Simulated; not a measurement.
A sound run on GdRh (Pm-3m), no spin polarisation (DFT, r2SCAN, PAW with the program's default frozen-core files, scalar-relativistic):

```yaml
crystal:
  lattice:
    - [3.435, 3.435, 0.0]
    - [3.435, 0.0, 3.435]
    - [3.435, 0.0, -3.435]
  atoms:
    - { symbol: Gd, position: [0.0, 0.0, 0.0] }
    - { symbol: Gd, position: [0.0, 0.5, 0.5] }
    - { symbol: Rh, position: [0.5, 0.25, 0.75] }
    - { symbol: Rh, position: [0.5, 0.75, 0.25] }
kpoints:
  mp_grid: { grid: [8, 8, 8] }
scf:
  occupations: { method: fermi_dirac, width: 0.03 }
hamiltonian:
  xc: r2scan
  pseudopotentials: { kind: paw }
output:
  forces: true
  stress: true
  eigenvalues: true
```

It converged in 37 iterations. The run has no spin polarisation. Pressure -0.84 GPa.

The input is then changed, output keys apart:

```diff
+  max_iter: 100
+  hubbard: { sites: [{ species: Rh, l: g, u_eff: 4.0 }] }
```

Problem. How does the run end?

Solution. The program refused the input. The fault put in on purpose is a U on a shell that isn't there; the log may name another complaint first.
```
Error: YAML parse error: error: line 19 column 12: hamiltonian.hubbard: unknown variant `g`, expected one of `s`, `p`, `d`, `f`
  --> <input>:19:12
   |
17 |   xc: r2scan
18 |   pseudopotentials: { kind: paw }
19 |   hubbard: { sites: [{ species: Rh, l: g, u_eff: 4.0 }] }
   |            ^ hamiltonian.hubbard: unknown variant `g`, expected one of `s`, `p`, `d`, `f`
20 | output:
21 |   forces: true
   |
```
